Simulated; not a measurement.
Crystal: VO2.

```xyz
3
Lattice="2.5121 -1.5336 0.0000 2.5121 1.5336 0.0000 -1.5529 0.0000 4.8032" Properties=species:S:1:pos:R:3 pbc="T T T"
V     0.0000    0.0000    0.0000
O     0.0740    0.0000    3.8374
O     3.3972    0.0000    0.9658
```

The cell comes from a database or a generator and needn't be the stable form of this composition.

| Item | Value |
| --- | --- |
| Program | unnamed code |
| Task | relaxation of cell and atoms |
| Functional | RPBE |
| Dispersion | D3(BJ) |
| Potentials or basis | built-in PAW |
| Cutoff | 420 eV (not typed: the program's choice for these potentials) |
| k mesh | 10 × 10 × 6 |
| Occupations | fermi-dirac, width 0.05 eV |
| Spin | collinear spin, ferromagnetic start |
| Starting moments | [2.0, 0.0, 0.0] μB |

At the start: volume 12.34 Å³/atom.

Problem. Where does the relaxation end?

Solution. It ends after 14 steps and the volume is 10.10 Å³/atom (-18.1 %); space group R-3m (No. 166, to 0.05 Å); moment 1.00 μB per cell.

The path:
| step | energy change (eV) | largest force (eV/Å) | volume (Å³) |
| --- | --- | --- | --- |
| 1 | 0.0000 | 0.4013 | 37.01 |
| 2 | -0.2474 | 0.4969 | 32.54 |
| 3 | -0.3273 | 0.2605 | 29.93 |
| 4 | -0.3308 | 0.3065 | 30.90 |
| 5 | -0.3366 | 0.1047 | 30.86 |
| 6 | -0.3389 | 0.0189 | 30.65 |
| 7 | -0.3389 | 0.0015 | 30.68 |
| 8 | -0.3388 | 0.0003 | 30.70 |
| 9 | -0.3286 | 0.0010 | 30.70 |
| 10 | -0.3313 | 0.0142 | 30.26 |
| 11 | -0.3310 | 0.0007 | 30.33 |
| 12 | -0.3295 | 0.0006 | 30.33 |
| 13 | -0.3297 | 0.0009 | 30.30 |
| 14 | -0.3295 | 0.0009 | 30.30 |

Final structure:
```
CELL_PARAMETERS angstrom
2.43679 -1.40700 -0.03167
2.43679 1.40700 -0.03167
-1.56692 0.00000 4.43898
ATOMIC_POSITIONS crystal
V 0.00000 0.00000 0.00000
O 0.25596 0.25596 0.76785
O 0.74404 0.74404 0.23215
```

Caveat: the volume moved by over 15 %; the plane-wave basis is chosen anew once the cell has moved, so the energies of steps on either side of that aren't comparable; the pressure holds a Pulay correction of +0.7 GPa for the finite cutoff; pairwise dispersion overbinds metals, which lowers pressure and volume; the PAW data sets come from PBE, with cores solved anew for the run's functional, which leaves a small shift of forces and pressure.

The RPBE+D3(BJ) cell relaxation behind this (3 atoms in its input) took 5.2 min of wall time on 2 threads of Intel Xeon at 2.5 GHz (Skylake/Cascade Lake), with a peak memory of 0.51 GiB. Command: `dft run input.yaml --threads 2 --pin off --max-ram 5632MiB --backend cpu --events-out ev --progress --plain --runs-dir out`. The host was shared, so the time is rough. The program was a development build.
